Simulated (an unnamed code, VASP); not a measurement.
## Cross-check of ZnO (zincite) between VASP and the unnamed code

Aim: how closely do two programs agree when they are given the same cell, functional and k mesh? The cell is taken from a series of runs on this material, whose earlier steps may have relaxed, scaled, displaced or heated it; both programs get it as it stands.

Calculated with the unnamed code; plane waves, with VASP 6.6.1 beside it; r2SCAN.

### Step 1. Starting point

It takes space group P6_3mc (No. 186, hexagonal). The conventional cell has a = 3.249 Å, b = 3.249 Å, c = 5.206 Å, α = 90.00°, β = 90.00°, γ = 120.00°. Nearest to Zn lie 4 O at 1.98 Å. O has 4 Zn at 1.98 Å nearest. Farther neighbours and most contacts between anions are not listed.

Structure file:

```cif
data_structure
_symmetry_space_group_name_H-M 'P6_3mc'
_symmetry_Int_Tables_number 186
_cell_length_a 3.2493
_cell_length_b 3.2493
_cell_length_c 5.2057
_cell_angle_alpha 90.000
_cell_angle_beta 90.000
_cell_angle_gamma 120.000
_cell_volume 47.60
loop_
_atom_site_label
_atom_site_type_symbol
_atom_site_symmetry_multiplicity
_atom_site_Wyckoff_symbol
_atom_site_fract_x
_atom_site_fract_y
_atom_site_fract_z
_atom_site_occupancy
Zn1 Zn 2 b 0.33333 0.66667 0.49898 1
O1 O 2 b 0.66667 0.33333 0.38003 1
```

### Step 2. VASP: single point, r2SCAN

A single point takes one fixed geometry, so differences don't come from the geometry; what else differs is listed under the comparison.

Lines of VASP's logs that name or quote its potential files are left out.

INCAR

```
SYSTEM = ZnO
PREC = Accurate
ENCUT = 580
EDIFF = 1E-06
NELM = 120
ISMEAR = 0
SIGMA = 0.01
LREAL = .FALSE.
ALGO = Normal
METAGGA = R2SCAN
LASPH = .TRUE.
NBANDS = 24
LORBIT = 11
LWAVE = .FALSE.
LCHARG = .FALSE.
ISIF = 2
GGA_COMPAT = .FALSE.
EFERMI = MIDGAP
LMIXTAU = .TRUE.
KPAR = 2
```

POSCAR

```
ZnO
1.0
    3.2493078425      0.0000000000      0.0000000000
   -1.6246539213      2.8139831363      0.0000000000
    0.0000000000      0.0000000000      5.2057090000
Zn O
2 2
Direct
    0.3333333334      0.6666666668      0.4989844651
    0.6666666668      0.3333333334      0.9989844651
    0.6666666668      0.3333333334      0.3800255349
    0.3333333334      0.6666666668      0.8800255349
```

KPOINTS

```
Automatic mesh
0
Gamma
9 9 6
0 0 0
```

Potentials, in the order of the species: Zn and O (PBE family, release 64).

Launch:

```bash
$ mpirun -np 2 vasp_std
```

Numbers of over 12 decimals in the logs are rounded to 6 here.

What it wrote:

```text
[banner, memory and clock lines left out]
running    2 mpi-ranks, on    1 nodes
 distrk:  each k-point on    1 cores,    2 groups
 distr:  one band on    1 cores,    1 groups

 POSCAR found type information on POSCAR ZnO
 POSCAR found :  2 types and       4 ions
|                                                                             |
|               ----> ADVICE to this user running VASP <----                  |
|                                                                             |
|     You enforced a specific xc type in the INCAR file but a different       |
|     [... a line on the potential file left out ...]
|     I HOPE YOU KNOW WHAT YOU ARE DOING!                                     |
|                                                                             |

 LDA part: xc-table for (None), standard interpolation
 POSCAR, INCAR and KPOINTS ok, starting setup
 FFT: planning ... GRIDC
 FFT: planning ... GRID_SOFT
 FFT: planning ... GRID
 WAVECAR not read
 entering main loop
       N       E                     dE             d eps       ncg     rms          rms(c)
DAV:   1     0.279580259134E+03    0.27958E+03   -0.20389E+04  2320   0.242E+03
DAV:   2    -0.157189097095E+02   -0.29530E+03   -0.28026E+03  2504   0.457E+02
DAV:   3    -0.460957488829E+02   -0.30377E+02   -0.30147E+02  2640   0.151E+02
DAV:   4    -0.465959707838E+02   -0.50022E+00   -0.49997E+00  2664   0.202E+01
DAV:   5    -0.465987817731E+02   -0.28110E-02   -0.28109E-02  2592   0.147E+00    0.143E+01
DAV:   6    -0.378318759215E+02    0.87669E+01   -0.56625E+00  3320   0.677E+01    0.992E+00
DAV:   7    -0.357464429122E+02    0.20854E+01   -0.34847E+00  2304   0.163E+01    0.512E+00
DAV:   8    -0.390822141973E+02   -0.33358E+01   -0.83575E-01  2720   0.224E+01    0.125E+00
DAV:   9    -0.356586592679E+02    0.34236E+01   -0.82552E-01  2552   0.193E+01    0.120E+00
DAV:  10    -0.362883676484E+02   -0.62971E+00   -0.34170E-01  2304   0.603E+00    0.257E-01
DAV:  11    -0.362896374202E+02   -0.12698E-02   -0.13865E-02  2824   0.114E+00    0.460E-01
DAV:  12    -0.362995975820E+02   -0.99602E-02   -0.73328E-04  2728   0.869E-01    0.302E-01
DAV:  13    -0.363092682817E+02   -0.96707E-02   -0.40613E-03  2568   0.230E+00    0.891E-01
DAV:  14    -0.363362909984E+02   -0.27023E-01   -0.28839E-02  2456   0.478E+00    0.284E+00
[...]
DAV:  22    -0.363202752950E+02   -0.11750E-03   -0.55150E-05  2336   0.758E-02    0.422E-02
DAV:  23    -0.363203026514E+02   -0.27356E-04   -0.10362E-05  2496   0.794E-02    0.261E-02
DAV:  24    -0.363203156438E+02   -0.12992E-04   -0.48581E-06  2456   0.434E-02    0.120E-02
DAV:  25    -0.363203202930E+02   -0.46492E-05   -0.40929E-06  2320   0.215E-02    0.565E-03
DAV:  26    -0.363203216532E+02   -0.13602E-05   -0.27198E-07  1312   0.560E-03    0.389E-03
DAV:  27    -0.363203243486E+02   -0.26954E-05   -0.15055E-07  1208   0.651E-03    0.367E-03
DAV:  28    -0.363203266155E+02   -0.22669E-05   -0.62480E-07  1184   0.165E-02    0.375E-04
DAV:  29    -0.363203266012E+02    0.14312E-07   -0.85041E-08  1200   0.353E-03
   1 F= -.36320327E+02 E0= -.36320327E+02  d E =0.000000E+00
```

Hardware: 2 MPI ranks of Intel Xeon Platinum 8259CL at 2.50GHz (Skylake/Cascade Lake), shared host.

Parts of OUTCAR (step 2):

```text
ion  position               nearest neighbor table
   1  0.333  0.667  0.499-   3 1.98   3 1.98   3 1.98   4 1.98
   2  0.667  0.333  0.999-   4 1.98   4 1.98   4 1.98   3 1.98
   3  0.667  0.333  0.380-   1 1.98   1 1.98   1 1.98   2 1.98
   4  0.333  0.667  0.880-   2 1.98   2 1.98   2 1.98   1 1.98

  LATTYP: Found a hexagonal cell.
 ALAT       =     3.2493078425
 C/A-ratio  =     1.6020978166

 Subroutine GETGRP returns: Found 12 space group operations
 (whereof  6 operations were pure point group operations)

The static configuration has the point symmetry C_3v.
 The point group associated with its full space group is C_6v.

 Found     48 irreducible k-points:

   k-points           NKPTS =     48   k-points in BZ     NKDIM =     48   number of bands    NBANDS=     24

   dimension x,y,z NGX =    28 NGY =   28 NGZ =   42
   dimension x,y,z NGXF=    56 NGYF=   56 NGZF=   84

   ENCUT  =  580.0 eV  42.63 Ry    6.53 a.u.   6.38  6.38 10.22*2*pi/ulx,y,z

   NELECT =      36.0000    total number of electrons

 k-points in reciprocal lattice and weights: Automatic mesh
   0.00000000  0.00000000  0.00000000       0.002
   0.11111111  0.00000000  0.00000000       0.012
   0.22222222  0.00000000  0.00000000       0.012
   0.33333333 -0.00000000  0.00000000       0.012
   0.44444444  0.00000000  0.00000000       0.012
   0.11111111  0.11111111  0.00000000       0.012
   0.22222222  0.11111111  0.00000000       0.025
   0.33333333  0.11111111  0.00000000       0.025
   0.44444444  0.11111111  0.00000000       0.012
[...]
0.33333333  0.22222222  0.50000000       0.025
   0.33333333  0.33333333  0.50000000       0.004

 average (electrostatic) potential at core
       1 -41.3321       2 -41.3321       3 -76.8799       4 -76.8799

 E-fermi :   1.4591

 k-point     1 :       0.0000    0.0000    0.0000
  band No.  band energies     occupation
    ...
     14       0.0353      2.00000
     15       0.0353      2.00000
     16       0.7538      2.00000
     17       0.8445      2.00000
     18       0.8445      2.00000
     19       2.0737      0.00000
     20       6.6675      0.00000
     21       9.6957      0.00000
     22      14.4848      0.00000
     23      14.4848      0.00000
    ...

 k-point     2 :       0.1111    0.0000    0.0000
  band No.  band energies     occupation
    ...
     14      -0.4006      2.00000
     15      -0.1327      2.00000
     16       0.2042      2.00000
     17       0.6703      2.00000
     18       0.7533      2.00000
     19       2.8819      0.00000
     20       7.1794      0.00000
     21       9.6758      0.00000
     22      13.2280      0.00000
     23      14.6262      0.00000
    ...

 k-point     3 :       0.2222    0.0000    0.0000
  band No.  band energies     occupation
    ...
     14      -1.3924      2.00000
     15      -0.6475      2.00000
     16      -0.5577      2.00000
     17       0.4172      2.00000
     18       0.5103      2.00000
     19       4.2063      0.00000
     20       8.2751      0.00000
     21       9.5980      0.00000
     22      11.4798      0.00000
     23      13.5351      0.00000
    ...

  Total       -0.1693839     -0.1693839     -0.0297803      0.0000000      0.0000000      0.0000000
  in kB       -5.7015188     -5.7015188     -1.0024139      0.0000000      0.0000000      0.0000000
  external PRESSURE =      -4.1351505 kB  Pullay stress =       0.0000000 kB

  energy-cutoff  :      580.00
  volume of cell :       47.60
      direct lattice vectors                 reciprocal lattice vectors
     3.249307842  0.000000000  0.000000000     0.307757851  0.177684078  0.000000000
    -1.624653921  2.813983136  0.000000000     0.000000000  0.355368157  0.000000000
     0.000000000  0.000000000  5.205709000     0.000000000  0.000000000  0.192096792

 POSITION                                       TOTAL-FORCE (eV/Angst)
 -----------------------------------------------------------------------------------
     -0.00000      1.87599      2.59757         0.000000     -0.000000      0.005194
      1.62465      0.93799      5.20042        -0.000000      0.000000      0.005194
      1.62465      0.93799      1.97830         0.000000     -0.000000     -0.005194
     -0.00000      1.87599      4.58116        -0.000000      0.000000     -0.005194
 -----------------------------------------------------------------------------------
    total drift:                                0.000000     -0.000000      0.049317

  FREE ENERGIE OF THE ION-ELECTRON SYSTEM (eV)
  ---------------------------------------------------
  free  energy   TOTEN  =       -36.3203266012 eV

  energy  without entropy=      -36.3203266012  energy(sigma->0) =      -36.32032660

 total charge
# of ion       s       p       d       tot
------------------------------------------
    1        0.436   0.480   9.921  10.837
    2        0.436   0.480   9.921  10.837
    3        1.550   3.487   0.000   5.036
    4        1.550   3.487   0.000   5.036
--------------------------------------------------
tot          3.971   7.933  19.842  31.746

[... 3 further parts left out ...]
```

The run ends at a pressure of -0.41 GPa, with forces up to 0.0052 eV/Å.

### Step 3. The unnamed code: single point, r2SCAN

The unnamed code runs on its default PAW (the set named soft_2) files.

The same cell, functional, mesh and smearing now go to the unnamed code, which takes its cutoff from its data sets.

input.yaml

```yaml
crystal:
  lattice:
    - [3.2493078425, 0.0, 0.0]
    - [-1.6246539213, 2.8139831363, 0.0]
    - [0.0, 0.0, 5.205709]
  atoms:
    - { symbol: Zn, position: [0.3333333333, 0.6666666667, 0.4989844651] }
    - { symbol: Zn, position: [0.6666666667, 0.3333333333, -0.0010155349] }
    - { symbol: O, position: [0.6666666667, 0.3333333333, 0.3800255349] }
    - { symbol: O, position: [0.3333333333, 0.6666666667, 0.8800255349] }
kpoints:
  mp_grid: { grid: [9, 9, 6] }
hamiltonian:
  xc: r2scan
scf:
  occupations: { method: gaussian, width: 0.01 }
  n_extra_bands: 10
output:
  eigenvalues: true
  eigenstates:
    kpoints:
      - [0.0, 0.0, 0.0]
      - [0.004137147, -0.002068574, 0.0]
      - [0.0, 0.003582875, 0.0]
      - [0.0, 0.0, 0.006628115]
      - [0.002925405, 0.001070772, 0.0]
      - [0.002925405, -0.003996177, 0.0]
      - [0.002925405, -0.001462702, 0.004686785]
      - [0.002925405, -0.001462702, -0.004686785]
      - [0.0, 0.002533475, 0.004686785]
      - [0.0, 0.002533475, -0.004686785]
      - [0.002388583, 0.000874282, 0.003826744]
      - [0.002388583, 0.000874282, -0.003826744]
      - [0.002388583, -0.003262865, 0.003826744]
      - [-0.002388583, 0.003262865, 0.003826744]
      - [-0.004137147, 0.002068574, 0.0]
      - [0.0, -0.003582875, 0.0]
      - [0.0, 0.0, -0.006628115]
      - [-0.002925405, -0.001070772, 0.0]
      - [-0.002925405, 0.003996177, 0.0]
      - [-0.002925405, 0.001462702, -0.004686785]
      - [-0.002925405, 0.001462702, 0.004686785]
      - [0.0, -0.002533475, -0.004686785]
      - [0.0, -0.002533475, 0.004686785]
      - [-0.002388583, -0.000874282, -0.003826744]
      - [-0.002388583, -0.000874282, 0.003826744]
      - [-0.002388583, 0.003262865, -0.003826744]
      - [0.002388583, -0.003262865, -0.003826744]
      - [0.015514302, -0.007757151, 0.0]
      - [0.0, 0.01343578, 0.0]
      - [0.0, 0.0, 0.02485543]
      - [0.010970268, 0.004015397, 0.0]
      - [0.010970268, -0.014985665, 0.0]
      - [0.010970268, -0.005485134, 0.017575443]
      - [0.010970268, -0.005485134, -0.017575443]
      - [0.0, 0.009500531, 0.017575443]
      - [0.0, 0.009500531, -0.017575443]
      - [0.008957187, 0.003278558, 0.014350289]
      - [0.008957187, 0.003278558, -0.014350289]
      - [0.008957187, -0.012235744, 0.014350289]
      - [-0.008957187, 0.012235744, 0.014350289]
      - [-0.015514302, 0.007757151, 0.0]
      - [0.0, -0.01343578, 0.0]
      - [0.0, 0.0, -0.02485543]
      - [-0.010970268, -0.004015397, 0.0]
      - [-0.010970268, 0.014985665, 0.0]
      - [-0.010970268, 0.005485134, -0.017575443]
      - [-0.010970268, 0.005485134, 0.017575443]
      - [0.0, -0.009500531, -0.017575443]
      - [0.0, -0.009500531, 0.017575443]
      - [-0.008957187, -0.003278558, -0.014350289]
      - [-0.008957187, -0.003278558, 0.014350289]
      - [-0.008957187, 0.012235744, -0.014350289]
      - [0.008957187, -0.012235744, -0.014350289]
      - [0.0, 0.0, 0.0]
      - [0.004137147, -0.002068574, 0.0]
      - [0.0, 0.003582875, 0.0]
      - [0.0, 0.0, 0.006628115]
      - [0.002925405, 0.001070772, 0.0]
      - [0.002925405, -0.003996177, 0.0]
      - [0.002925405, -0.001462702, 0.004686785]
      - [0.002925405, -0.001462702, -0.004686785]
      - [0.0, 0.002533475, 0.004686785]
      - [0.0, 0.002533475, -0.004686785]
      - [0.002388583, 0.000874282, 0.003826744]
      - [0.002388583, 0.000874282, -0.003826744]
      - [0.002388583, -0.003262865, 0.003826744]
      - [-0.002388583, 0.003262865, 0.003826744]
      - [-0.004137147, 0.002068574, 0.0]
      - [0.0, -0.003582875, 0.0]
      - [0.0, 0.0, -0.006628115]
      - [-0.002925405, -0.001070772, 0.0]
      - [-0.002925405, 0.003996177, 0.0]
      - [-0.002925405, 0.001462702, -0.004686785]
      - [-0.002925405, 0.001462702, 0.004686785]
      - [0.0, -0.002533475, -0.004686785]
      - [0.0, -0.002533475, 0.004686785]
      - [-0.002388583, -0.000874282, -0.003826744]
      - [-0.002388583, -0.000874282, 0.003826744]
      - [-0.002388583, 0.003262865, -0.003826744]
      - [0.002388583, -0.003262865, -0.003826744]
      - [0.015514302, -0.007757151, 0.0]
      - [0.0, 0.01343578, 0.0]
      - [0.0, 0.0, 0.02485543]
      - [0.010970268, 0.004015397, 0.0]
      - [0.010970268, -0.014985665, 0.0]
      - [0.010970268, -0.005485134, 0.017575443]
      - [0.010970268, -0.005485134, -0.017575443]
      - [0.0, 0.009500531, 0.017575443]
      - [0.0, 0.009500531, -0.017575443]
      - [0.008957187, 0.003278558, 0.014350289]
      - [0.008957187, 0.003278558, -0.014350289]
      - [0.008957187, -0.012235744, 0.014350289]
      - [-0.008957187, 0.012235744, 0.014350289]
      - [-0.015514302, 0.007757151, 0.0]
      - [0.0, -0.01343578, 0.0]
      - [0.0, 0.0, -0.02485543]
      - [-0.010970268, -0.004015397, 0.0]
      - [-0.010970268, 0.014985665, 0.0]
      - [-0.010970268, 0.005485134, -0.017575443]
      - [-0.010970268, 0.005485134, 0.017575443]
      - [0.0, -0.009500531, -0.017575443]
      - [0.0, -0.009500531, 0.017575443]
      - [-0.008957187, -0.003278558, -0.014350289]
      - [-0.008957187, -0.003278558, 0.014350289]
      - [-0.008957187, 0.012235744, -0.014350289]
      - [0.008957187, -0.012235744, -0.014350289]
checkpoint:
  read: start.run
  write: ck
  compress: false
  write_wavefunctions: false
  write_every: 100000
```

Launch:

```bash
$ dft run input.yaml --threads 4 --pin off --max-ram 9216MiB --backend cpu --events-out ev --progress --plain --runs-dir out
```

What it wrote:

```text
scf.n_extra_bands = 10 over 18 filled bands (N_el = 36.0): the run solves 28 bands
Engine: dft, aarch64-unknown-linux-gnu
Pseudopotentials: kind: paw
Pseudopotential: Zn, paw, valence charge 12, recommended cutoff 500 eV (meta_gga), Zn.paw
Pseudopotential: O, paw, valence charge 6, recommended cutoff 500 eV (meta_gga), O.paw
Functional definition: r2SCAN
  parameter k0 = 0.174
  parameter k1 = 0.065
  parameter a1 = 4.9479
  exchange = r2scan_x(k0 = k0, k1 = k1, a1 = a1)
  correlation = r2scan_c
Crystal: 4 atoms, lattice volume = 47.598 Å³
Basis set: ecut = 500 eV, 1213 PW (Γ), exchange–correlation on 96×96×160 points (64 copies of the dense FFT grid, shifted against one another)
Bands: 28, of which v1, the nominal top of the filled ones, is band 18 counted from 1 (17 counted from 0)
Symmetry: 12 space group operations
Space group: P63mc (ITA 186), of the structure as read, at distance tolerance 3.6e-5 Å
k-points: 48 of 486 (time reversal used)
Non-local potential: Zn, projectors of the file, l = 0: 2, l = 1: 2, l = 2: 3, l = 3: 1
Non-local potential: O, projectors of the file, l = 0: 2, l = 1: 2, l = 2: 1
PAW form: soft (Blöchl's): semilocal exchange-correlation on the pseudo side does not see the compensation charge
PAW frozen core: Zn, regenerated for the run's functional (the file was generated under x = pbe(κ = 0.804, μ = 0.219515), c = pbe(β = 0.066725))
PAW frozen core: O, regenerated for the run's functional (the file was generated under x = pbe(κ = 0.804, μ = 0.219515), c = pbe(β = 0.066725))
PAW one-centre angular grid: Zn, 590 points (default); XC on 261 of its mesh's 2673 points in the sphere
PAW one-centre angular grid: O, 302 points (default); XC on 160 Gauss nodes
Initial density: read from a saved state, or passed on in memory by an earlier SCF of this step, an earlier step, the calling program or the single point that the run made first
Stability of the state it starts from, as read at its close in the unpolarized treatment: not read negative (Ritz values of 1 − χ₀K, real part plus size of imaginary part, from 0.87 to 1.1, by its mixing steps under the symmetry group of the SCF that read it)
Initial wavefunctions: pseudopotential atomic-orbital guess
Functional: x = r2scan, c = r2scan; τ floored in thin density (d = 2e-4 eV/Å³)
iter 1 solved again at ethr=9.48e-8 eV; its pass at ethr=3.10e-3 eV (dr2=3.41e-5 eV) is discarded
SCF iter   1: F=—  HF=-7789.851266 eV  |F-HF|=—  |Δ(HF+E_count)|=         —  Δρ=1.18e-5  dr2=6.41e-8  dr2_τ=4.99e-9  ethr=9.48e-8  ⟨swp⟩=3.0  Hψ=10182  notcnv=0
preconditioner: auto → Resta (q_TF=auto, 2.604 Å⁻¹)  ε∞=4.4  [insulator: Δε(μ)=1.233 eV  Ē_g=17.593 eV  σ=0.010 eV  W_gap=1.00  n_scr=22 (ndim 8)  ℏωp=32.3 eV  f_vac=0.040  D(μ)=0.00/eV (n_scr^D=0)  ε∞_Penn≈4.4]
SCF iter   2: F=-7789.851266 eV  HF=-7789.851266 eV  |F-HF|=2.82e-11  |Δ(HF+E_count)|=   1.84e-8  Δρ=2.98e-6  dr2=2.43e-9  dr2_τ=1.77e-9  ethr=1.78e-10  ⟨swp⟩=3.4  Hψ=3362  notcnv=0
SCF 1 converged in 2 iterations: F = -7789.851266 eV  dr2 = 2.43e-9
  greatest PAW one-centre occupation: 0.987 electrons in one spin orbital (limit 2), on the Zn atom at site 1 (counted from 0), in its partial waves of l = 2
NSCF: frozen V_eff on 106 k-points
SCF converged after 2 iterations
Free energy (F): -7789.851266 eV
Harris-Foulkes:  -7789.851266 eV  (|F-HF|=2.82e-11)
Internal energy: -7789.851266 eV  (E = F + TS)
E sigma→0 (E₀):  -7789.851266 eV
Fermi energy:    7.466993 eV
--- Per-component energies (eV) ---
  E_band       = 46.466997
  E_kinetic    = 612.383331
  E_local      = -4017.707389  (includes V_loc(G=0)·N_el)
  E_nonlocal   = 1342.574258
  E_hartree    = 1657.658763
  E_xc         = -392.580449
  E_vxc        = -315.522303  (∫ρ·V_xc dr)
  E_paw        = -4029.125269  (= ΣΔE_a)
  E_vpaw       = -909.722532  (= ΣTr[D̂ρ^β])
  E_aug_tail   = 0.001783  (compensation charges beyond the density's cutoff)
  E_vtau       = 19.144290  (kinetic-family band-sum trace: ∫τ·v_τ [+ j·A + Jᵃ·Aᵃ] dr)
  E_ewald      = -2962.627175
  E_core_change = -0.429119  (= ΣΔE_core)
  E_smearing   = -0.000000  (= −TS)
  E_closure    = 0.000000  (closes the sum)
  Σ components = -7789.851266   (vs F -7789.851266, Δ=0.00e0)
--- Band table (eV; the first three rows and the last of 48) ---
  k-point 0: bands = [... 14 lower, 6.0432, 6.7590, 6.8506, 6.8506, 8.0833, 12.6883, 15.7028, 20.5286, ... 6 higher]
  k-point 1: bands = [... 14 lower, 6.0986, 6.2605, 6.7981, 6.7981, 8.6762, 12.4267, 15.9363, 20.5290, ... 6 higher]
  k-point 2: bands = [... 14 lower, 6.2492, 6.2492, 6.6532, 6.6532, 9.7072, 11.7359, 16.6060, 19.1761, ... 6 higher]
  k-point 47: bands = [... 14 lower, 4.1236, 4.1236, 5.5999, 5.5999, 15.3790, 15.3790, 15.5656, 15.5656, ... 6 higher]
```

The job ended after 7 s (4 threads of Arm Neoverse V2, shared host; peak memory 0.47 GiB).

### Step 4. Side by side

Known differences besides the potentials themselves: VASP keeps PBE cores, the unnamed code makes them for the functional; the cutoff is 500 eV in the unnamed code and 580 eV in VASP. Total energies have different zeros and are not compared.

Both answers:

```tsv
quantity	unnamed code	VASP	difference
gap on the k mesh (eV)	1.233	1.229	+0.003
```

A gap on the mesh is an upper bound, since the band edges may lie between its points.

### Step 5. What came out

```yaml
difference_in_gap_on_the_k_mesh_single_point_r2scan: 0.0035 eV
```

In words: The difference in gap on the k mesh is 0.0035 eV (single point, r2SCAN), within the 0.08 eV picked in this series as the mark of a large difference. 7 further pairs of this series are not shown here. How closely two codes agree says nothing of how well the functional describes the real material.

[Lines on the potential files, build, host, timing and source positions are cut from VASP's logs without a mark.]

[Logs are printed without paths, hosts, clocks, repeated set-up lines and the standing remarks that a program may print on its own settings, such as how far it seeks lower states.]

[Hosts, paths, dates, database ids (printed as entryN), source tags and the programs' standing remarks are cut or masked in the printed files.]

[VASP runs that did not converge can be left out without a line of their own.]
